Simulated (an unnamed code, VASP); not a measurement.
**CuCl2, level by level in two programs**

```
CELL_PARAMETERS angstrom
-2.25486 2.25486 6.85990
2.25486 -2.25486 6.85990
2.25486 2.25486 -6.85990
ATOMIC_POSITIONS crystal
Cu 0.00000 0.00000 0.00000
Cl 0.00000 0.50000 0.50000
Cl 0.50000 0.00000 0.50000
```

Measurements of this composition are mostly on another form, of space group No. 12.

Single points on this cell with VASP 6.6.1 and the unnamed code. Each row is one pair of runs. Alike in all rows: spin: off; k mesh: 8 × 8 × 8; the unnamed code's potentials, cutoff: unnamed-code PAW, 420 eV.

```csv
level,smearing,"VASP's potentials, cutoff","gap on the k mesh at the Fermi level (eV), VASP","gap on the k mesh at the Fermi level (eV), the unnamed code","pressure (GPa), VASP","pressure (GPa), the unnamed code","largest component of the traceless stress (GPa), VASP","largest component of the traceless stress (GPa), the unnamed code"
LDA,"gaussian, width 0.1 eV","VASP PAW LDA potentials, release 64 (Cu, Cl), 500 eV",none,none,-1.9,-1.9,1.83,1.89
RPBE+U (Cu d U = 5 eV),tetrahedron,"VASP PAW PBE potentials, release 64 (Cu_GW, Cl_GW), 550 eV",none,none,-0.1,1.5,0.74,1.48
PBE,"gaussian, width 0.1 eV","VASP PAW PBE potentials, release 64 (Cu_GW, Cl_GW), 550 eV",none,none,0.2,0.3,0.33,0.29
```

Pressure (GPa): the two programs differ by at most 1.52; largest component of the traceless stress (GPa): the two programs differ by at most 0.737.

A gap of «none» marks a metal or a gap that the smearing closes.

Caveats: an odd number of electrons without spin polarisation forces a metal (some rows); a magnetic or distorted state may lie lower (some rows); the run has no spin polarisation (some rows); semilocal functionals often make such compounds metallic where correlation or magnetic order opens a gap, which also shifts bond lengths (some rows); U without spin polarisation on a metal has little footing (some rows); the PAW data sets were made with another functional, which shifts forces and pressure a little (VASP); tetrahedron occupations give inexact forces and stress in metals (VASP).

Wall times: PBE single point in the unnamed code, 5.7 s on 2 threads; LDA single point in the unnamed code, 6.6 s on 2 threads; RPBE+U single point in the unnamed code, 6.9 s on 2 threads. They ran on various AMD EPYC and Intel Xeon processors. Each time covers all that its run computed. The hosts were shared with other jobs. The unnamed code was a development build.
